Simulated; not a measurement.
# A family in space group F-43m

These are results of DFT, PBE, all-electron LAPW, scalar-relativistic, not measurements.

All cells have space group F-43m and are held fixed (conventional cell and sites). Prototypes and MP cells are computed structures that needn't be known or stable phases of these compounds. Gaps are the smallest over the k mesh and a high-symmetry path; Bader charges come from PAW runs of the same cells. Open d or f shells run without spin or U come out metallic where the real compound may not be. Semilocal functionals give too small gaps and can close them; gaps under 0.4 eV may also close off the mesh. Rows with a moment start ferromagnetic; other orders may lie lower, and can open a gap.

Spin–orbit coupling is left out, though it moves levels of the heavy atoms by tenths of an eV or more.

BeSe: a = 5.07 Å, b = 5.07 Å, c = 5.07 Å; Be 4a (0.000 0.000 0.000), Se 4c (0.250 0.250 0.250); 10×10×10 mesh, smearing 0.03 eV, COD 9008837, reported, may be off
HgSe: a = 6.07 Å, b = 6.07 Å, c = 6.07 Å; Hg 4a (0.000 0.000 0.000), Se 4c (0.250 0.250 0.250); 8×8×8 mesh, smearing 0.01 eV, COD 1538962, reported
ZnSe: a = 5.67 Å, b = 5.67 Å, c = 5.67 Å; Zn 4a (0.000 0.000 0.000), Se 4c (0.250 0.250 0.250); 8×8×8 mesh, smearing 0.03 eV, COD 9008857, reported
MnSe: a = 5.82 Å, b = 5.82 Å, c = 5.82 Å; Mn 4a (0.000 0.000 0.000), Se 4c (0.250 0.250 0.250); 10×10×10 mesh, smearing 0.03 eV, COD 1010117, reported, may be off

| compound | P (GPa) | gap (eV) | cell moment (μB) | Bader charges (e) |
| --- | --- | --- | --- | --- |
| BeSe | 5.3 | 2.54 | unpolarised run | Be +1.58, Se -1.58 |
| ZnSe | 2.1 | 1.29 | unpolarised run | Zn +0.74, Se -0.74 |
| MnSe | 2.9 | none | 4.9 | Mn +1.03, Se -1.03 |

Problem. Predict the row of HgSe (no spin polarisation).

Solution. P (GPa): 4.9, gap (eV): none, Bader charges (e): Hg +0.36, Se -0.36.

Time and hardware: 8 timed runs behind this (inputs of 2 atoms) took 16 to 86 s of wall time each (median 36 s), on one thread (processor not recorded). The program was a development build.
